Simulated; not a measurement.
**Two states of GdSe**

```yaml
crystal:
  lattice:
    - [2.90546, 5.81091, 2.90546]
    - [2.90546, 0.00000, 2.90546]
    - [-2.90546, 0.00000, 2.90546]
  atoms:
    - { symbol: Gd, position: [0.00000, 0.00000, 0.00000] }
    - { symbol: Gd, position: [0.50000, 0.00000, 0.50000] }
    - { symbol: Se, position: [0.00000, 0.50000, 0.50000] }
    - { symbol: Se, position: [0.50000, 0.50000, 0.00000] }
```

The numbers come from plane-wave PAW DFT: PBE, with U_eff = 5.49 eV on Gd f (all-electron-ortho-atomic projectors), 420 eV, 6×6×6 Γ-centred k points, gaussian occupations (width 0.0278 eV). Nothing was relaxed.

State A: Gd1 down, Gd2 up (collinear spin). State B: Gd1 up, Gd2 up (collinear spin).

**Question.** Which state is lower, and how do they differ?

**Answer.** State A is lower by 4.5 meV an atom at zero smearing. So small a gap isn't resolved on this mesh where a state is a metal.

```json
{"state": "A", "free energy (meV/atom)": "0.0", "largest moment in a small sphere (μB)": "7.06", "net moment (μB/cell)": "0.00", "gap on mesh (eV)": "metal", "pressure (GPa)": "1.2", "largest force (eV/Å)": "0.00"}
{"state": "B", "free energy (meV/atom)": "4.4", "largest moment in a small sphere (μB)": "7.05", "net moment (μB/cell)": "14.27", "gap on mesh (eV)": "metal", "pressure (GPa)": "1.2", "largest force (eV/Å)": "0.00"}
```

Origin: a database entry at a rescaled volume. Caveats: the k mesh is coarse if the cell is a metal.

Run times: of two timed runs behind this (inputs of 4 atoms), the shorter took 3.2 min of wall time and the longer 3.8 min, on one thread (processor not recorded). The program was a development build.
